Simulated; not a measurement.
Debugging an equation of state with a fit of CdO, space group Fm-3m (unnamed code through its Python package).

The script, `cdo_eos.py`:
```python
# -*- coding: utf-8 -*-
'''Bulk modulus of CdO from an E(V) curve.'''

import dft as az
import numpy as np
from scipy.optimize import curve_fit

vectors0 = np.array([
    [0.0, 2.3495, 2.3495],
    [2.3495, 0.0, 2.3495],
    [2.3495, 2.3495, 0.0],
])
sites = [
    ('Cd', (0.0, 0.0, 0.0)),
    ('O', (0.5, 0.5, 0.5)),
]


def on_lattice(cell):
    crystal = az.Crystal(lattice=az.Lattice.of(cell))
    for symbol, position in sites:
        crystal = crystal.atom(symbol, position)
    return crystal

def vinet(v, e0, v0, b0, b1):
    eta = (v / v0) ** (1 / 3)
    return e0 + 2 * b0 * v0 / (b1 - 1) ** 2 * (2 - (5 + 3 * b1 * (eta - 1) - 3 * eta) * np.exp(-1.5 * (b1 - 1) * (eta - 1)))


def main():
    # scale the volume, keep shape and fractions
    volumes, energies = [], []
    for scale in np.linspace(0.94, 1.06, 7):
        cell = vectors0 * scale ** (1 / 3)
        setup = (
            on_lattice(cell).calculation()
            .functional('pbe')
            .occupations('fixed')
            .basis(500)
            .kpoints(6, 6, 6)
        )
        rep = setup.run(threads=1).report
        volumes.append(abs(np.linalg.det(cell)) / len(sites))
        energies.append(rep['free_energy_ev'] / len(sites))
        print(f'V = {volumes[-1]:8.4f} A^3/atom  F = {energies[-1]:.5f} eV/atom')

    guess = (min(energies), volumes[int(np.argmin(energies))], 0.5, 4.5)
    (e0, v0, b0, b1), _ = curve_fit(vinet, np.array(volumes), np.array(energies), p0=guess, maxfev=20000)
    print(f'Vinet fit: V0 = {v0:.4f} A^3/atom, B0 = {160.21766 * b0:.1f} GPa, B1 = {b1:.2f}')
    print('largest residual', round(1000 * float(np.abs(vinet(np.array(volumes), e0, v0, b0, b1) - energies).max()), 3), 'meV/atom')


if __name__ == '__main__':
    main()
```

```console
$ python cdo_eos.py
RunWarning: iter 1: σ=0 fill of 13 bands saw a band overlap (occupied 13.9748 eV > unoccupied 13.7009 eV) — on an unconverged iterate often a transient of an unconverged empty band; one that stands [...]
RunWarning: the bands overlap at the fill by count (13 filled at each k-point of a channel): the highest filled level, 13.997539 eV at k-index 3, stands 0.2880 eV over the lowest empty one, 13.709521 [...]
V =  12.1914 A^3/atom  F = -4410.65723 eV/atom
V =  12.4508 A^3/atom  F = -4410.68141 eV/atom
V =  12.7102 A^3/atom  F = -4410.69934 eV/atom
V =  12.9696 A^3/atom  F = -4410.71166 eV/atom
V =  13.2290 A^3/atom  F = -4410.71901 eV/atom
V =  13.4884 A^3/atom  F = -4410.72187 eV/atom
V =  13.7478 A^3/atom  F = -4410.72072 eV/atom
Vinet fit: V0 = 13.5397 A^3/atom, B0 = 126.1 GPa, B1 = 4.86
largest residual 0.007 meV/atom
```
(Warnings from the package without file and line, shortened, repeats left out.)

The script ran to its end, but the result can't be trusted. Why?

The fault: fixed occupations, though the bands overlap at this level of theory. Mended:

```diff
--- before
+++ after
@@ -37,3 +37,3 @@
             .functional('pbe')
-            .occupations('fixed')
+            .occupations('fermi_dirac', width=0.05)
             .basis(500)
```

With that change:

Running `python cdo_eos.py` prints:
```text
V =  12.1914 A^3/atom  F = -4410.65934 eV/atom
V =  12.4508 A^3/atom  F = -4410.68372 eV/atom
V =  12.7102 A^3/atom  F = -4410.70185 eV/atom
V =  12.9696 A^3/atom  F = -4410.71436 eV/atom
V =  13.2290 A^3/atom  F = -4410.72189 eV/atom
V =  13.4884 A^3/atom  F = -4410.72492 eV/atom
V =  13.7478 A^3/atom  F = -4410.72394 eV/atom
Vinet fit: V0 = 13.5511 A^3/atom, B0 = 125.7 GPa, B1 = 4.87
largest residual 0.007 meV/atom
```

Notes:
- Absolute energies stand on the zero of these potentials, so only differences at equal settings mean something.
- The mesh is modest for a metal, so energies can be off by several to tens of meV an atom and pressures by half a GPa or more; differences at equal mesh fare better.
- The starting cell is as deposited in a crystallographic database; the results hold for this polymorph, which needn't be the stable one.
- Timing: 3.6 s on 1 thread of Arm Neoverse V2, with other jobs on the host, peak memory 0.37 GiB.
